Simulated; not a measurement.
Level of theory: DFT PBE, scalar-relativistic, plane waves, PAW. All cells share a 420 eV cutoff and Γ-centred k meshes spaced at most about 0.3 Å⁻¹ (about 0.25 or finer for metals, 2π included). No spin polarisation.

Each guess is relaxed in cell and atoms at zero pressure, on a coarse mesh first where it starts far from rest and then on a converged one. The steps can't lower the symmetry of the start, but it can rise. Energies are static (0 K, no zero-point motion).

Two unrelaxed guesses for AlGaAs2:

A.

```
Al Ga As
1.0
     3.86906    0.00000    0.00000
     0.00000    3.86906    0.00000
     0.00000    0.00000    5.47168
Al Ga As
1 1 2
Direct
  0.50000 0.50000 0.50000
  0.00000 0.00000 0.00000
  0.50000 0.00000 0.25000
  0.00000 0.50000 0.75000
```

B.

```
Al Ga As
1.0
     3.86583    0.00000    0.00000
    -1.93292    3.34791    0.00000
     0.00000    0.00000    6.64754
Al Ga As
1 1 2
Cartesian
  0.0000 0.0000 3.3238
  0.0000 0.0000 0.0000
  0.0000 0.0000 5.0083
  0.0000 0.0000 1.6392
```

Task: Do they relax into the same structure? If not, which is lower?

Result: No. A ends lower, by 0.50 eV/atom. A: P-4m2 at 20.5 Å³/atom → P-4m2 at 23.6 Å³/atom; B: P6/mmm at 21.5 Å³/atom → P6/mmm at 19.0 Å³/atom. Counting As atoms around Al and Ga (those within 1.25 times the shortest such distance or 1.15 times the sum of covalent radii, 1.27 where that leaves under three), the end of A has Al 4, Ga 4 and the end of B has Al 2, Ga 2. End of A. Conventional cell: a = 4.058 Å, c = 5.733 Å. Al has 4 As at 2.48 Å; Ga has 4 As at 2.49 Å; As has 2 Al at 2.48 Å and 2 Ga at 2.49 Å. End of B. Conventional cell: a = 2.854 Å, c = 10.747 Å. Around Al lie 2 As at 2.66 Å and 6 Al at 2.85 Å; Ga is surrounded by 2 As at 2.71 Å and 6 Ga at 2.85 Å; As is surrounded by 1 Al at 2.66 Å, 1 Ga at 2.71 Å and 6 As at 2.85 Å.

Shaken at random and relaxed again, the end of A came back. Shaken at random and relaxed again, the end of B falls into a cell with space group Pmma (No. 51), 37 meV/atom lower, so it is a saddle point or a shallow minimum. Neither end is the lowest form computed: that has Al and Ga ordered on zinc blende sites, space group R3m (No. 160), is reached from a Materials Project cell and lies 1 meV/atom below the better end. Some candidate types were left out of the draw beforehand, so a known form may be missing.
